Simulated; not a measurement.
# Ta2C (012): surface energy and levels, part 2 of 3

This session takes Ta2C and sets out to compute energy, relaxation and work function or band edges of the (012) face.

DFT PBE, scalar-relativistic, plane waves, PAW. Earlier steps stand in the parts before.

## 4. The slab as cut, atoms at the bulk's places

The cell repeats along c, and a dipole correction in the vacuum removes the field between the copies.

input.yaml

```yaml
crystal:
  lattice:
    - [3.1216111256, 0.0, 0.0]
    - [0.0, 7.3383188794, 0.0]
    - [0.0, 0.0, 25.651773744]
  atoms:
    - { symbol: Ta, position: [0.5, 0.2060819358, 0.2923774424] }
    - { symbol: Ta, position: [0.0, 0.5224894062, 0.3390580284] }
    - { symbol: C, position: [0.5, 0.728571342, 0.3513454465] }
    - { symbol: Ta, position: [0.0, 0.9346532778, 0.3636328646] }
    - { symbol: Ta, position: [0.5, 0.2510607481, 0.4103134506] }
    - { symbol: C, position: [0.0, 0.4571426839, 0.4226008687] }
    - { symbol: Ta, position: [0.5, 0.6632246197, 0.4348882868] }
    - { symbol: Ta, position: [0.0, 0.9796320901, 0.4815688729] }
    - { symbol: C, position: [0.5, 0.1857140259, 0.493856291] }
    - { symbol: Ta, position: [0.0, 0.3917959617, 0.506143709] }
    - { symbol: Ta, position: [0.5, 0.7082034321, 0.5528242951] }
    - { symbol: C, position: [0.0, 0.9142853679, 0.5651117132] }
    - { symbol: Ta, position: [0.5, 0.1203673036, 0.5773991313] }
    - { symbol: Ta, position: [0.0, 0.436774774, 0.6240797173] }
    - { symbol: C, position: [0.5, 0.6428567098, 0.6363671354] }
    - { symbol: Ta, position: [0.0, 0.8489386456, 0.6486545535] }
    - { symbol: Ta, position: [0.5, 0.165346116, 0.6953351395] }
    - { symbol: C, position: [0.0, 0.3714280518, 0.7076225576] }
basis:
  ecutwfc: 420
kpoints:
  mp_grid: { grid: [11, 5, 1] }
hamiltonian:
  xc: pbe
scf:
  occupations: { method: gaussian, width: 0.1 }
output:
  forces: true
  eigenvalues: true
  write_density: true
  write_potential: true
  elf: true
  volumetric_format: npy
efield:
  axis: 3
  dipole_correction: true
  ramp_width: 0.04
```

Run with:

```sh
dft run input.yaml --threads 8 --pin off --max-ram 15360MiB --backend cpu --events-out ev --progress --plain --runs-dir out
```

The log of the run:

```text
Warning: RAYON_NUM_THREADS=8 ignored (pool sized by the plan → 8); use --threads N
Engine: dft, aarch64-unknown-linux-gnu
Pseudopotentials: kind: paw
Pseudopotential: Ta, paw, valence charge 13, recommended cutoff 420 eV (normal), Ta.paw
Pseudopotential: C, paw, valence charge 4, recommended cutoff 420 eV (normal), C.paw
Functional definition: PBE
  parameter kappa = 0.804
  parameter beta = 0.06672455060314922
  exchange = pbe_x(kappa = kappa, mu = beta*pi^2/3)
  correlation = pbe_c(beta = beta)
Crystal: 18 atoms, lattice volume = 587.615 Å³
Basis set: ecut = 420 eV, 11515 PW (Γ), exchange–correlation on 48×100×360 points (8 copies of the dense FFT grid, shifted against one another)
Bands: 108, of which v1, the nominal top of the filled ones, is band 90 counted from 1 (89 counted from 0)
Symmetry: 2 space group operations
Space group: Pm (ITA 6), of the structure as read, at distance tolerance 8.4e-5 Å
k-points: 18 of 55 (time reversal used)
Non-local potential: Ta, projectors of the file, l = 0: 3, l = 1: 2, l = 2: 2, l = 3: 1
Non-local potential: C, projectors of the file, l = 0: 2, l = 1: 2, l = 2: 1
PAW form: soft (Blöchl's): semilocal exchange-correlation on the pseudo side does not see the compensation charge
PAW one-centre angular grid: Ta, 590 points (default); XC on 64 Gauss nodes
PAW one-centre angular grid: C, 110 points (default); XC on 64 Gauss nodes
Initial density: superposition of atomic densities (neutral atoms: chi_scale 0, normalization atom), corrected by the library's trained network
Initial wavefunctions: pseudopotential atomic-orbital guess
Functional: x = pbe(κ = 0.804, μ = 0.2195149727645171), c = pbe(β = 0.06672455060314922)
SCF iter   1: F=—  HF=-120692.504288 eV  |F-HF|=—  |Δ(HF+E_count)|=         —  Δρ=6.35e-3  dr2=2.37e0  ethr=1.77e-3  p=-0.132 e·Å  D=-4.06e-2 V/Å  ΔV_dip=1.04 eV  dr2_dipole=2.37e-1  V_vac-E_F(+/−)=5.26/4.22 eV  ⟨swp⟩=9.3  Hψ=10098  notcnv=0
efield: sawtooth ramp at fractional position 0.9800 (placed from the atoms, in the widest stretch of the axis that holds none; the zero of the levels goes with the place), width 0.0400; the density the first Hamiltonian is built on has a dipole p = -0.132 e·Å; the dipole correction subtracts the counter field D = -4.06e-2 V/Å, which shifts the + side's vacuum level by +1.04 eV against the − side's; the planar-averaged density in the ramp window peaks in size at 3.2e-5 e/Å³
preconditioner: auto → LDOS  [metal: Δε(μ)=0.019 eV  Ē_g=5.748 eV  σ=0.100 eV  W_gap=0.11  n_scr=104 (ndim 8)  ℏωp=14.0 eV  f_vac=0.490  D(μ)=7.06/eV (n_scr^D=30)  β→1.0]
SCF iter   2: F=—  HF=-120692.478203 eV  |F-HF|=—  |Δ(HF+E_count)|=   2.61e-2  Δρ=5.89e-3  dr2=1.85e0  ethr=1.32e-3  p=-0.117 e·Å  D=-3.59e-2 V/Å  ΔV_dip=0.92 eV  dr2_dipole=2.86e-3  V_vac-E_F(+/−)=4.49/3.57 eV  ⟨swp⟩=3.0  Hψ=3026  notcnv=0  defer=181
SCF iter   3: F=—  HF=-120692.372382 eV  |F-HF|=—  |Δ(HF+E_count)|=   1.06e-1  Δρ=1.00e-3  dr2=4.54e-2  ethr=1.03e-3  p=-0.138 e·Å  D=-4.26e-2 V/Å  ΔV_dip=1.09 eV  dr2_dipole=9.61e-3  V_vac-E_F(+/−)=4.86/3.77 eV  ⟨swp⟩=2.1  Hψ=2414  notcnv=0  defer=184
SCF iter   4: F=—  HF=-120692.373384 eV  |F-HF|=—  |Δ(HF+E_count)|=   1.00e-3  Δρ=5.01e-4  dr2=3.76e-3  ethr=2.52e-5  p=-0.148 e·Å  D=-4.55e-2 V/Å  ΔV_dip=1.17 eV  dr2_dipole=9.33e-5  V_vac-E_F(+/−)=4.83/3.67 eV  ⟨swp⟩=1.9  Hψ=2527  notcnv=0  defer=142
SCF iter   5: F=—  HF=-120692.373317 eV  |F-HF|=—  |Δ(HF+E_count)|=   6.69e-5  Δρ=1.94e-4  dr2=4.69e-4  ethr=2.09e-6  p=-0.150 e·Å  D=-4.62e-2 V/Å  ΔV_dip=1.18 eV  dr2_dipole=4.22e-6  V_vac-E_F(+/−)=4.82/3.64 eV  ⟨swp⟩=2.4  Hψ=2475  notcnv=0  defer=142
SCF iter   6: F=—  HF=-120692.373541 eV  |F-HF|=—  |Δ(HF+E_count)|=   2.24e-4  Δρ=1.13e-4  dr2=1.97e-4  ethr=2.61e-7  p=-0.153 e·Å  D=-4.70e-2 V/Å  ΔV_dip=1.21 eV  dr2_dipole=1.73e-5  V_vac-E_F(+/−)=4.82/3.62 eV  ⟨swp⟩=3.0  Hψ=2769  notcnv=0  defer=142
SCF iter   7: F=—  HF=-120692.373599 eV  |F-HF|=—  |Δ(HF+E_count)|=   5.74e-5  Δρ=3.45e-5  dr2=1.22e-5  ethr=1.09e-7  p=-0.155 e·Å  D=-4.76e-2 V/Å  ΔV_dip=1.22 eV  dr2_dipole=2.35e-8  V_vac-E_F(+/−)=4.82/3.60 eV  ⟨swp⟩=2.0  Hψ=2459  notcnv=0  defer=142
SCF iter   8: F=—  HF=-120692.373220 eV  |F-HF|=—  |Δ(HF+E_count)|=   3.79e-4  Δρ=2.18e-5  dr2=4.92e-6  ethr=6.78e-9  p=-0.155 e·Å  D=-4.78e-2 V/Å  ΔV_dip=1.23 eV  dr2_dipole=7.42e-8  V_vac-E_F(+/−)=4.82/3.59 eV  ⟨swp⟩=3.0  Hψ=3552  notcnv=0  defer=140
SCF iter   9: F=—  HF=-120692.373220 eV  |F-HF|=—  |Δ(HF+E_count)|=   3.51e-8  Δρ=5.79e-6  dr2=2.88e-7  ethr=2.73e-9  p=-0.155 e·Å  D=-4.79e-2 V/Å  ΔV_dip=1.23 eV  dr2_dipole=1.56e-8  V_vac-E_F(+/−)=4.82/3.59 eV  ⟨swp⟩=3.0  Hψ=2775  notcnv=0  defer=140
SCF iter  10: F=-120692.373220 eV  HF=-120692.373220 eV  |F-HF|=9.68e-8  |Δ(HF+E_count)|=   4.13e-7  Δρ=2.79e-6  dr2=8.30e-8  ethr=5.56e-11  p=-0.156 e·Å  D=-4.79e-2 V/Å  ΔV_dip=1.23 eV  dr2_dipole=4.21e-10  V_vac-E_F(+/−)=4.82/3.59 eV  ⟨swp⟩=27.4  Hψ=19013  notcnv=0
SCF 1 converged in 10 iterations: F = -120692.373220 eV  dr2 = 8.30e-8
WARN: The output density's exchange-correlation potential varies sharply where the density is thin. Do not read a vacuum level from v_tot or v_xc, or from such a field of the output density. On a cell that repeats whose density bears no net charge and no dipole along the vacuum's axis use v_es (v_loc + v_h of the components); under efield.dipole_correction with no amplitude use v_es + v_field, which holds any external_charges[].barrier, or the levels of the report's work_function block, which leave it out; under a non-zero efield.amplitude the vacuum is tilted and has no level; on a cell that repeats and bears such a dipole with no correction it is tilted too, and efield.dipole_correction with no amplitude gives each side of its ramp a level where efield: is served; in a cell that repeats whose density bears a net charge (total_charge, or a fill off its count) it is curved and has none; of a slab under crystal.periodic whose density bears no net charge use v_es, which has a level on each side, short of where the two are joined; of another it falls or rises all the way out and has none; of a slab beside external_charges read slab_vacuum_level instead, which it has where they leave it neutral. The grid or the basis barely resolves most such structure, and the values can differ between equally converged runs; as a rule a tighter scf.convergence.dr2_threshold does not remove it. Where the density itself ripples (under the LDA too) a higher basis.ecutwfc lessens it. The files hold the spikes' plane waves up to the density's cutoff. Files: v_tot_of_output_density and the like, and their columns of v_z.tsv (output.write_potential); v_xc_of_output_density and the like, and their columns of v_comp_z.tsv (output.write_potential_components). Measured: with its Gaussian average of σ = 0.25 Å subtracted twice, the exchange-correlation potential is over 0.1 eV at 49 of the grid points where the equally averaged density (valence and model cores) is under 1e-3 e/Å³, and 0.172 eV at the most among them, at an averaged density of 8.8e-4 e/Å³. The input density's (outcome.potential() and, of a run that writes arrays, v_tot and v_xc) is over 0.1 eV, so measured, at 272 points of its own thin density, 0.174 eV at the most. See output.write_potential in the manual, Limitations
SCF converged after 10 iterations
Free energy (F): -120692.373220 eV
Harris-Foulkes:  -120692.373220 eV  (|F-HF|=9.68e-8)
Internal energy: -120692.331663 eV  (E = F + TS)
E sigma→0 (E₀):  -120692.352441 eV
Entropy (-TS):   -0.041557 eV (-2.309 meV/atom)
Fermi energy:    5.406596 eV
Dipole field:    D = -0.047914 V/Å  (p = -0.155593 e·Å, saw-weighted, corrected)
Work function:   Φ+ = 4.8222 eV   Φ− = 3.5931 eV
Levels:          The Fermi level and band energies are counted from a zero that moves with the ramp; work functions are not
--- Per-component energies (eV) ---
  E_band       = -3465.368729
  E_kinetic    = 4887.372318
  E_local      = -183729.641665  (includes V_loc(G=0)·N_el)
  E_nonlocal   = 327.713871
  E_hartree    = 89614.968697
  E_xc         = -2899.308446
  E_vxc        = -2791.466551  (∫ρ·V_xc dr)
  E_paw        = -101348.812361  (= ΣΔE_a)
  E_vpaw       = -1389.040591  (= ΣTr[D̂ρ^β])
  E_aug_tail   = 0.001762  (compensation charges beyond the density's cutoff)
  E_efield     = 0.003728  (sawtooth field / dipole correction)
  E_vefield    = -0.300799  (∫n·V_field dr)
  E_ewald      = 72455.370434
  E_smearing   = -0.041557  (= −TS)
  E_closure    = -0.000000  (closes the sum)
  Σ components = -120692.373220   (vs F -120692.373220, Δ=0.00e0)
--- Forces (eV/Å), atoms counted from 1 ---
  atom   1  Ta     0.00000000     0.22982282     1.92440007
  atom   2  Ta     0.00000000    -0.21730232     0.68353758
  atom   3  C      0.00000000     0.21879696    -0.91769075
  atom   4  Ta     0.00000000    -0.24329680    -0.86210752
  atom   5  Ta     0.00000000    -0.06188530    -0.33625324
  atom   6  C      0.00000000     0.15431461    -0.50805126
  atom   7  Ta     0.00000000     0.04672781     0.24935055
  atom   8  Ta     0.00000000    -0.01377569    -0.08931341
  atom   9  C      0.00000000    -0.00232365    -0.09190022
  atom  10  Ta     0.00000000     0.01546539     0.11263490
  atom  11  Ta     0.00000000    -0.02448825    -0.37695091
  atom  12  C      0.00000000    -0.11396846     0.40941466
  atom  13  Ta     0.00000000     0.02603149     0.37596266
  atom  14  Ta     0.00000000     0.50415573     2.08975416
  atom  15  C      0.00000000     0.48857697     0.27771830
  atom  16  Ta     0.00000000    -0.52604241    -1.08387919
  atom  17  Ta     0.00000000     3.18102713     0.08649863
  atom  18  C      0.00000000    -3.66180999    -1.94308855
  max |Σ_I F_I| component: 3.65e-5 eV/Å
--- Band table (eV; the first three rows and the last of 18) ---
  k-point 0: bands = ["-62.7082", "-62.6727", "-62.5315", "-62.5028", "-62.4317", "-62.4115", "-62.3875", "-62.3791", "-62.3591", "-62.3480", "-62.3287", "-62.1944", "-29.4664", "-29.4602", "-29.3266", "-29.2797", "-29.2773", "-29.2309", "-29.1995", "-29.1610", "-29.1227", "-29.0800", "-29.0466", "-29.0143", "-28.9862", "-28.9544", "-28.9104", "-28.9058", "-28.8669", "-28.8493", "-28.8437", "-28.8157", "-28.8131", "-28.7841", "-28.7602", "-28.7478", "-28.7467", "-28.7428", "-28.7138", "-28.7080", "-28.6976", "-28.6693", "-28.6632", "-28.6585", "-28.5773", "-28.5761", "-28.5445", "-28.5083", "-7.2619", "-6.6842", "-6.1223", "-5.6265", "-5.5043", "-4.1582", "-1.2849", "-1.2270", "-0.9361", "-0.6852", "-0.3309", "0.7494", "0.8693", "1.0613", "1.2287", "1.4453", "1.5728", "1.7569", "1.7936", "1.8997", "2.0778", "2.3024", "2.3807", "2.5173", "2.5734", "2.7724", "2.9157", "3.3462", "3.5646", "3.7122", "3.8802", "3.9816", "4.3459", "4.4167", "4.4769", "4.6017", "4.7556", "4.8706", "5.0246", "5.2903", "5.4442", "5.4945", "5.8297", "5.8862", "5.9433", "6.0567", "6.1109", "6.3502", "6.8468", "6.8471", "6.9906", "7.2032", "7.2512", "7.4214", "7.4410", "7.5099", "7.6748", "7.6954", "7.8477", "8.0399"]
  k-point 1: bands = ["-62.7082", "-62.6727", "-62.5314", "-62.5027", "-62.4319", "-62.4105", "-62.3902", "-62.3771", "-62.3596", "-62.3482", "-62.3283", "-62.1943", "-29.4677", "-29.4539", "-29.3326", "-29.3041", "-29.2724", "-29.2379", "-29.2018", "-29.1411", "-29.1167", "-29.0726", "-29.0340", "-29.0202", "-28.9820", "-28.9445", "-28.9230", "-28.9065", "-28.8658", "-28.8539", "-28.8405", "-28.8121", "-28.8033", "-28.7870", "-28.7792", "-28.7627", "-28.7387", "-28.7329", "-28.7084", "-28.7071", "-28.6962", "-28.6814", "-28.6594", "-28.6574", "-28.5791", "-28.5765", "-28.5499", "-28.5069", "-7.1962", "-6.6803", "-6.1558", "-5.6524", "-5.5216", "-4.1907", "-1.5082", "-1.1389", "-0.8833", "-0.5848", "-0.1885", "0.5954", "0.8463", "1.1088", "1.2768", "1.3942", "1.6178", "1.7247", "1.7585", "1.8999", "2.1936", "2.2684", "2.3775", "2.5692", "2.6506", "2.8355", "3.0011", "3.3600", "3.6051", "3.6900", "3.8621", "3.9695", "4.2859", "4.4300", "4.4308", "4.6434", "4.7493", "4.8761", "4.9582", "5.1279", "5.3047", "5.5311", "5.6993", "5.7865", "5.9034", "6.0717", "6.1368", "6.3991", "6.7048", "6.8684", "6.9244", "7.0135", "7.2125", "7.3447", "7.4307", "7.5358", "7.5394", "7.7935", "7.9120", "8.0113"]
  k-point 2: bands = ["-62.7081", "-62.6728", "-62.5313", "-62.5027", "-62.4321", "-62.4085", "-62.3941", "-62.3747", "-62.3604", "-62.3485", "-62.3278", "-62.1942", "-29.4738", "-29.4342", "-29.3597", "-29.3245", "-29.2575", "-29.2433", "-29.1935", "-29.1521", "-29.1010", "-29.0818", "-29.0246", "-28.9741", "-28.9695", "-28.9514", "-28.9445", "-28.9096", "-28.8599", "-28.8417", "-28.8326", "-28.8221", "-28.8037", "-28.7981", "-28.7753", "-28.7713", "-28.7433", "-28.7303", "-28.7135", "-28.6996", "-28.6946", "-28.6853", "-28.6611", "-28.6595", "-28.5932", "-28.5770", "-28.5481", "-28.5046", "-7.0536", "-6.7109", "-6.2103", "-5.6964", "-5.5459", "-4.2428", "-1.7291", "-0.9583", "-0.8711", "-0.4497", "-0.1030", "0.5245", "0.7182", "1.1189", "1.3419", "1.4147", "1.6710", "1.6797", "1.7538", "1.8691", "2.1928", "2.3630", "2.5567", "2.5648", "2.7427", "2.9287", "3.1437", "3.4079", "3.5984", "3.6444", "3.8442", "4.0104", "4.1405", "4.3896", "4.4490", "4.5843", "4.6328", "4.7953", "4.9676", "5.0539", "5.1211", "5.3527", "5.5022", "5.5615", "5.9296", "6.2715", "6.3592", "6.4046", "6.6480", "6.7529", "6.9409", "7.0420", "7.0536", "7.1824", "7.2332", "7.3286", "7.4644", "7.6500", "7.6790", "7.9615"]
  k-point 17: bands = ["-62.6892", "-62.6596", "-62.5128", "-62.4847", "-62.4144", "-62.3846", "-62.3778", "-62.3616", "-62.3486", "-62.3331", "-62.3144", "-62.1795", "-29.4507", "-29.4221", "-29.3398", "-29.3210", "-29.3105", "-29.2980", "-29.2449", "-29.2276", "-29.2132", "-29.1937", "-29.1688", "-29.1326", "-29.1038", "-29.0795", "-29.0764", "-29.0634", "-29.0321", "-29.0117", "-28.9874", "-28.9578", "-28.9335", "-28.9227", "-28.9061", "-28.8746", "-28.8582", "-28.8464", "-28.8089", "-28.7979", "-28.7736", "-28.7586", "-28.7272", "-28.7230", "-28.6865", "-28.6503", "-28.6248", "-28.5703", "-5.9410", "-5.8545", "-5.7615", "-5.1025", "-4.8878", "-3.4895", "-1.0033", "-0.9145", "-0.4911", "-0.1989", "0.1251", "0.6986", "0.9090", "1.0242", "1.0758", "1.1775", "1.3873", "1.5134", "1.5785", "1.9080", "1.9712", "2.2483", "2.4091", "2.5692", "2.8204", "3.0324", "3.2965", "3.5114", "3.5293", "3.6562", "3.7717", "3.9291", "4.0157", "4.1882", "4.2618", "4.4245", "4.5934", "4.6331", "4.7797", "4.8658", "5.1256", "5.3314", "5.7694", "5.9106", "5.9782", "6.3750", "6.5325", "6.7203", "6.9734", "7.3829", "7.4805", "7.7054", "8.0609", "8.2203", "8.2697", "8.4058", "8.5971", "8.6671", "8.8047", "8.9267"]
```

Run time: 34 s. Hardware: 8 threads of Arm Neoverse V1, shared host; peak memory 2.8 GiB.

From the log: work function 4.82 eV (top face), 3.59 eV (bottom face); dipole along +c -0.156 e·Å per cell.

Density in a lattice plane of the grid's cell (edges 7.34 and 25.65 Å, at 0.000 of the third edge), which holds Ta and C.

Values in e/Å³, 12 rows by 6 columns:
```
0.00 0.00 0.00 0.00 0.00 0.00
0.00 0.00 0.00 0.00 0.00 0.00
0.03 0.06 0.20 0.05 0.00 0.01
0.30 0.18 0.45 0.31 0.18 4.33
0.76 0.23 0.31 0.41 0.19 0.84
4.05 0.25 4.16 1.59 0.15 0.30
0.28 0.23 0.57 1.64 0.23 0.26
0.97 0.17 0.21 3.99 0.51 0.41
0.03 0.09 0.07 0.02 0.01 0.01
0.00 0.00 0.00 0.00 0.00 0.00
0.00 0.00 0.00 0.00 0.00 0.00
0.00 0.00 0.00 0.00 0.00 0.00
```
Columns run along the first of these edges and rows up along the second, over one cell in 6 and 12 even steps from the bottom left corner. Atoms in the plane (fractional): Ta at (0.52, 0.34), Ta at (0.93, 0.36), C at (0.46, 0.42), Ta at (0.98, 0.48), Ta at (0.39, 0.51), C at (0.91, 0.57), Ta at (0.44, 0.62), Ta at (0.85, 0.65), C at (0.37, 0.71).

ELF in the same plane.

Values, 12 rows by 6 columns:
```
0.00 0.00 0.00 0.00 0.00 0.00
0.00 0.01 0.01 0.00 0.00 0.00
0.39 0.44 0.80 0.56 0.01 0.19
0.18 0.35 0.45 0.15 0.20 0.70
0.76 0.43 0.36 0.26 0.35 0.76
0.66 0.22 0.63 0.52 0.45 0.14
0.45 0.58 0.68 0.41 0.33 0.62
0.48 0.41 0.24 0.21 0.22 0.21
0.48 0.49 0.56 0.39 0.02 0.04
0.01 0.02 0.02 0.01 0.00 0.00
0.00 0.00 0.00 0.00 0.00 0.00
0.00 0.00 0.00 0.00 0.00 0.00
```
Columns run along the first of these edges and rows up along the second, over one cell in 6 and 12 even steps from the bottom left corner. Atoms in the plane (fractional): Ta at (0.52, 0.34), Ta at (0.93, 0.36), C at (0.46, 0.42), Ta at (0.98, 0.48), Ta at (0.39, 0.51), C at (0.91, 0.57), Ta at (0.44, 0.62), Ta at (0.85, 0.65), C at (0.37, 0.71).

Both are smooth fields of the valence electrons: close to the nuclei they are not physical.

The highest ELF values outside the cores: 0.86 beside C, off the lines to its neighbours, 0.8 Å from C; 0.78 in the shell around C, 0.7 Å from C; 0.76 between the atoms, 1.9 Å from Ta.

(Continued in part 3 of 3.)
